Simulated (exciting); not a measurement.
# AlP (F-43m) in exciting: single point with LDA

Aim: the single point of AlP with LDA.

Everything below comes from runs of exciting sodium. Logs are shortened: lines on timing, memory, paths and dates and some standing lists are left out, and cuts for length are marked.

**The experiment to reproduce.**

A printed reference work, data compilation reports, for a bulk crystal of AlP at 4.2 K: band gap 2.505 eV (indirect).

How close the calculation comes is told below.

## Step 1: Starting point

Symmetry: F-43m, No. 216, cubic system. Conventional cell: a = 5.451 Å, b = 5.451 Å, c = 5.451 Å, α = 90.00°, β = 90.00°, γ = 90.00°. P (site symmetry -43m) is surrounded by 4 Al at 2.36 Å. Al (site symmetry -43m) is surrounded by 4 P at 2.36 Å.

## Step 2: Single point, LDA

File input.xml:

```xml
<input>
  <title>AlP</title>
  <structure speciespath="./" tshift="false">
    <crystal scale="1">
      <basevect>0.000000000000 5.150448552668 5.150448552668</basevect>
      <basevect>5.150448552668 0.000000000000 5.150448552668</basevect>
      <basevect>5.150448552668 5.150448552668 0.000000000000</basevect>
    </crystal>
    <species speciesfile="P.xml" rmt="2">
      <atom coord="0.250000000000 0.250000000000 0.250000000000"/>
    </species>
    <species speciesfile="Al.xml" rmt="2">
      <atom coord="0.000000000000 0.000000000000 0.000000000000"/>
    </species>
  </structure>
  <groundstate do="fromscratch" ngridk="8 8 8" rgkmax="7.5" gmaxvr="14" lmaxapw="10" lmaxmat="10" lmaxvr="8" xctype="LDA_PW" stype="Gaussian" swidth="0.00073499" nempty="10" ValenceRelativity="iora*" epsengy="1e-05" epspot="1e-05" maxscl="60" tforce="true" outputlevel="low"/>
</input>
```

Potentials or basis: all-electron LAPW+lo, shipped species files, valence relativity iora*.

On the command line:

```sh
> OMP_NUM_THREADS=1 exciting_smp
```

INFO.OUT:

```text
================================================================================
EXCITING SODIUM started
All units are atomic (Hartree, Bohr, etc.)
================================================================================

********************************************************************************
* Ground-state run starting from atomic densities                              *
********************************************************************************

++++++++++++++++++++++++++++++++++++++++++++++++++++++++++++++++++++++++++++++++
+ Starting initialization                                                      +
++++++++++++++++++++++++++++++++++++++++++++++++++++++++++++++++++++++++++++++++

 Lattice vectors (cartesian) :
      0.0000000000      5.1504485527      5.1504485527
      5.1504485527      0.0000000000      5.1504485527
      5.1504485527      5.1504485527      0.0000000000

 Reciprocal lattice vectors (cartesian) :
     -0.6099648645      0.6099648645      0.6099648645
      0.6099648645     -0.6099648645      0.6099648645
      0.6099648645      0.6099648645     -0.6099648645

 Unit cell volume                           :     273.2531366461
 Brillouin zone volume                      :       0.9077671220

 Species :    1 (P)
     parameters loaded from                 :    P.xml
     name                                   :    phosphorus

     atomic positions (lattice) :
       1 :   0.25000000  0.25000000  0.25000000

 Species :    2 (Al)
     parameters loaded from                 :    Al.xml
     name                                   :    aluminium

     atomic positions (lattice) :
       1 :   0.00000000  0.00000000  0.00000000

 Total number of atoms per unit cell        :       2

 Spin treatment                             :    spin-unpolarised

 Number of Bravais lattice symmetries       :      48
 Number of crystal symmetries               :      24

 k-point grid                               :       8    8    8
 Total number of k-points                   :      43
 k-point set is reduced with crystal symmetries

 R^MT_min * |G+k|_max (rgkmax)              :       7.50000000

 G-vector grid sizes                        :      36    36    36
 Total number of G-vectors                  :   12627

 Total nuclear charge                       :     -28.00000000
 Total electronic charge                    :      28.00000000

 Number of empty states                     :      10
 Total number of valence states             :      18

 Exchange-correlation type                  :       3
     Perdew-Wang, Phys. Rev. B 45, 13244 (1992)

 Smearing scheme                            :    Gaussian
 Smearing width                             :       0.00073499

++++++++++++++++++++++++++++++++++++++++++++++++++++++++++++++++++++++++++++++++
+ Ending initialization                                                        +
++++++++++++++++++++++++++++++++++++++++++++++++++++++++++++++++++++++++++++++++

********************************************************************************
* Groundstate module started                                                   *
********************************************************************************
 Output level for this task is set to low

++++++++++++++++++++++++++++++++++++++++++++++++++++++++++++++++++++++++++++++++
+ Self-consistent loop started                                                 +
++++++++++++++++++++++++++++++++++++++++++++++++++++++++++++++++++++++++++++++++
 Density and potential initialised from atomic data

++++++++++++++++++++++++++++++++++++++++++++++++++++++++++++++++++++++++++++++++
+ SCF iteration number :    1                                                  +
++++++++++++++++++++++++++++++++++++++++++++++++++++++++++++++++++++++++++++++++
 Total energy                               :      -584.34319041
 _______________________________________________________________
 Fermi energy                               :         0.16216444
 DOS at Fermi energy (states/Ha/cell)       :         0.00000000
 Electron charge: Core leakage              :         0.00248668

 Estimated fundamental gap                  :         0.08250372
        valence-band maximum at    1      0.0000  0.0000  0.0000
     conduction-band minimum at   27      0.5000  0.5000  0.0000

++++++++++++++++++++++++++++++++++++++++++++++++++++++++++++++++++++++++++++++++
+ SCF iteration number :    2                                                  +
++++++++++++++++++++++++++++++++++++++++++++++++++++++++++++++++++++++++++++++++
 Total energy                               :      -583.59596999
 _______________________________________________________________
 Fermi energy                               :         0.16928650
 DOS at Fermi energy (states/Ha/cell)       :         0.00000000
 Electron charge: Core leakage              :         0.00248707

 Estimated fundamental gap                  :         0.06891503
        valence-band maximum at    1      0.0000  0.0000  0.0000
     conduction-band minimum at   27      0.5000  0.5000  0.0000

 RMS change in effective potential (target) :  0.223950E-01  ( 0.100000E-04)
 Absolute change in total energy   (target) :  0.747220      ( 0.100000E-04)
 Charge distance                   (target) :  0.900491E-02  ( 0.100000E-04)
 Abs. change in max-nonIBS-force   (target) :   0.00000      ( 0.500000E-04)
[... 140 lines left out ...]
 RMS change in effective potential (target) :  0.656586E-07  ( 0.100000E-04)
 Absolute change in total energy   (target) :  0.188123E-05  ( 0.100000E-04)
 Charge distance                   (target) :  0.471414E-07  ( 0.100000E-04)
 Abs. change in max-nonIBS-force   (target) :   0.00000      ( 0.500000E-04)

++++++++++++++++++++++++++++++++++++++++++++++++++++++++++++++++++++++++++++++++
+ SCF iteration number :   11                                                  +
++++++++++++++++++++++++++++++++++++++++++++++++++++++++++++++++++++++++++++++++
 Total energy                               :      -582.97332177
 _______________________________________________________________
 Fermi energy                               :         0.17769287
 DOS at Fermi energy (states/Ha/cell)       :         0.00000000
 Electron charge: Core leakage              :         0.00246251

 Estimated fundamental gap                  :         0.05296220
        valence-band maximum at    1      0.0000  0.0000  0.0000
     conduction-band minimum at   27      0.5000  0.5000  0.0000

 RMS change in effective potential (target) :  0.221891E-08  ( 0.100000E-04)
 Absolute change in total energy   (target) :  0.151041E-05  ( 0.100000E-04)
 Charge distance                   (target) :  0.104831E-07  ( 0.100000E-04)
 Abs. change in max-nonIBS-force   (target) :   0.00000      ( 0.500000E-04)

++++++++++++++++++++++++++++++++++++++++++++++++++++++++++++++++++++++++++++++++
| Convergency criteria checked for the last 2 iterations                       +
| Convergence targets achieved. Performing final SCF iteration                 +
++++++++++++++++++++++++++++++++++++++++++++++++++++++++++++++++++++++++++++++++
 Total energy                               :      -582.97332188
 _______________________________________________________________
 Fermi energy                               :         0.17769287
 DOS at Fermi energy (states/Ha/cell)       :         0.00000000
 Electron charge: Core leakage              :         0.00246251

 Estimated fundamental gap                  :         0.05296220
        valence-band maximum at    1      0.0000  0.0000  0.0000
     conduction-band minimum at   27      0.5000  0.5000  0.0000

++++++++++++++++++++++++++++++++++++++++++++++++++++++++++++++++++++++++++++++++
+ Self-consistent loop stopped                                                 +
++++++++++++++++++++++++++++++++++++++++++++++++++++++++++++++++++++++++++++++++
 STATE.OUT is written

--------------------------------------------------------------------------------
- Writing atomic positions and forces                                          -
--------------------------------------------------------------------------------

 Atomic positions (lattice) :
 atom     1   P  :     0.25000000    0.25000000    0.25000000
 atom     2  Al  :     0.00000000    0.00000000    0.00000000

 Total atomic forces including IBS (cartesian) :
 atom     1   P  :    -0.00000000   -0.00000000    0.00000000
 atom     2  Al  :     0.00000000    0.00000000    0.00000000

 Atomic force components including IBS (cartesian) :
 atom     1   P  :    -0.00000000    0.00000000   -0.00000000   HF force
                 :     0.00000000   -0.00000000   -0.00000000   core correction
                 :    -0.00000000    0.00000000    0.00000000   IBS correction
 atom     2  Al  :     0.00000000   -0.00000000    0.00000000   HF force
                 :    -0.00000000    0.00000000    0.00000000   core correction
                 :     0.00000000   -0.00000000   -0.00000000   IBS correction

********************************************************************************
* Groundstate module stopped                                                   *
********************************************************************************

================================================================================
| EXCITING SODIUM stopped                                                      =
================================================================================
```

Wall time 51 s (1 thread of Arm Neoverse V1, shared host); peak memory 0.14 GiB.

What came out:

```yaml
Free_energy: -15863.5122 eV
Band_gap_on_the_k_mesh: 1.44 eV, indirect (least direct gap 3.14 eV)
```

Levels at points of the mesh, in eV from the valence-band top:
```tsv
k point	band 5	band 6	band 7	band 8	band 9	band 10
(0.00, 0.00, 0.00)	0.00	0.00	0.00	3.14	4.48	4.48
(0.50, 0.00, 0.00)	-5.60	-0.77	-0.77	2.68	4.74	4.74
(0.50, 0.50, 0.00)	-5.37	-2.13	-2.13	1.44	2.34	10.93
```

## Step 3: Comparison with measurements

Step 2. A measured gap of AlP is 2.505 eV (indirect; 4.2 K; a printed reference work, data compilation); the calculated 1.44 eV misses it by -1.06 eV. The value is that of LDA on a finite k mesh, which can miss the band edges, without temperature or zero-point motion. Semilocal functionals fall short of measured gaps as a rule.
